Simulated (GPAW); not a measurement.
Crystal: PtSe2 (Sudovikovite).

```
Pt Se
1.0
     3.72400    0.00000    0.00000
    -1.86200    3.22508    0.00000
     0.00000    0.00000    5.06200
Pt Se
1 2
Direct
  0.00000 0.00000 0.00000
  0.66667 0.33333 0.75000
  0.33333 0.66667 0.25000
```

* Program: GPAW 26.7.0
* Task: relaxation of cell and atoms
* Functional: PBE
* Dispersion: D3
* Potentials or basis: GPAW PAW data sets (gpaw-data 1.2.1)
* Cutoff: 600 eV
* Basis: pw
* k mesh: 6 × 6 × 4
* Occupations: fermi-dirac, width 0.05 eV
* Spin: no spin polarisation

At the start: pressure 4.5 GPa; volume 20.27 Å³/atom.

Task: How do energy, volume and symmetry change on relaxing?

Result: Over 39 steps the energy falls by 24.9 meV/atom and the volume is 19.81 Å³/atom (-2.2 %); space group P-3m1 (No. 164, to 0.05 Å).

The path:
```
step  energy change (eV)  largest force (eV/Å)  pressure (GPa)  volume (Å³)
   1              0.0000                0.6770            4.51        60.80
   2             -0.0174                0.5286            3.23        61.14
   3             -0.0368                0.2812            1.13        61.74
   4             -0.0428                0.0065           -1.17        62.42
   5             -0.0431                0.0108           -1.13        62.40
   6             -0.0435                0.0192           -1.06        62.35
   7             -0.0442                0.0311           -0.96        62.29
   8             -0.0451                0.0458           -0.83        62.20
   9             -0.0460                0.0621           -0.68        62.10
  10             -0.0471                0.0786           -0.54        61.98
  11             -0.0482                0.0938           -0.39        61.86
  12             -0.0496                0.1071           -0.26        61.73
  13             -0.0513                0.1162           -0.16        61.58
  14             -0.0534                0.1180           -0.10        61.43
  15             -0.0561                0.1099           -0.11        61.27
  16             -0.0593                0.0900           -0.19        61.10
  17             -0.0628                0.0596           -0.32        60.91
  18             -0.0665                0.0244           -0.44        60.68
  19             -0.0700                0.0047           -0.46        60.37
  20             -0.0730                0.0174           -0.28        59.96
  21             -0.0746                0.0102            0.11        59.46
  22             -0.0743                0.0085            0.38        59.03
  23             -0.0743                0.0102            0.35        59.04
  24             -0.0743                0.0135            0.30        59.07
  25             -0.0744                0.0176            0.23        59.11
  26             -0.0745                0.0217            0.14        59.15
  27             -0.0746                0.0248            0.06        59.20
  28             -0.0746                0.0258           -0.01        59.25
  29             -0.0746                0.0240           -0.06        59.29
  30             -0.0747                0.0187           -0.08        59.33
  31             -0.0747                0.0096           -0.07        59.36
  32             -0.0748                0.0025           -0.03        59.38
  33             -0.0748                0.0146            0.03        59.40
  34             -0.0748                0.0216            0.06        59.42
  35             -0.0748                0.0206            0.05        59.42
  36             -0.0748                0.0186            0.04        59.42
  37             -0.0748                0.0156            0.03        59.43
  38             -0.0748                0.0121            0.01        59.43
  39             -0.0748                0.0081           -0.01        59.43
```

Final structure:
```
Pt Se
1.0
     3.78839    0.00000    0.00000
    -1.89419    3.28084    0.00000
     0.00000    0.00000    4.78188
Pt Se
1 2
Direct
  0.00000 0.00000 0.00000
  0.66667 0.33333 0.73288
  0.33333 0.66667 0.26712
```

Caveat: the real-space grid changes only in steps as the cell moves; pairwise dispersion overbinds metals, which lowers pressure and volume.

The PBE+D3 cell relaxation behind this (3 atoms in its input) took 9 min (wall time) on one thread of AMD EPYC 7B13 (Zen 3). The host was shared, so the time is rough.
